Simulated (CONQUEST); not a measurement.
BaO:

```xyz
4
Lattice="3.8891 0.0000 0.0000 0.0000 3.8891 0.0000 0.0000 0.0000 5.5000" Properties=species:S:1:pos:R:3 pbc="T T T"
Ba    0.0000    0.0000    0.0000
Ba    1.9445    1.9445    2.7500
O     0.0000    0.0000    2.7500
O     1.9445    1.9445    0.0000
```

```yaml
Program: CONQUEST 1.3
Task: single point
Functional: PBE
Potentials_or_basis: PseudoDojo NC PBE, DZ, grid cutoff 150 Ha
k_mesh: 7 × 7 × 5
Occupations: fermi-dirac, width 0.05 eV
Spin: no spin polarisation
```

On this cell: pressure 3.4 GPa; largest force zero by symmetry; band gap on the k mesh 2.21 eV.

The same run follows on a disturbed copy (atoms moved at random, drawn with an rms of 0.05 Å):

```
Ba O
1.0
     3.88909    0.00000    0.00000
     0.00000    3.88909    0.00000
     0.00000    0.00000    5.50000
Ba O
2 2
Direct
  0.00507 0.98866 0.99908
  0.50507 0.48866 0.49908
  0.00796 0.99855 0.50477
  0.50796 0.49855 0.00477
```

Task: What changes?

Result: The energy moves by +2.9 meV/atom; pressure 3.4 GPa; largest force 0.220 eV/Å; band gap on the k mesh 2.21 eV.

Forces in eV/Å, atoms in the order of the input:
```
Ba   0.044  0.167  0.136
Ba   0.044  0.167  0.136
O   -0.065 -0.162 -0.124
O   -0.065 -0.162 -0.124
```

The forces don't sum to zero, so they hold noise of the program's grid.

Caveats: the atomic basis is small; the box holds several primitive cells, so bands are folded and the points are those of the box's own zone; spin-orbit coupling is left out, which moves the levels of the heavy elements; the basis of atomic orbitals isn't converged, which shifts pressures, moduli and gaps.

Of two timed runs behind this (PBE single point), the shorter took 36 s of wall time and the longer 38 s, on one thread of Intel Xeon Platinum 8488C (Sapphire Rapids). Launch command: `OMP_NUM_THREADS=1 Conquest`. The hosts were shared, so the times are rough.
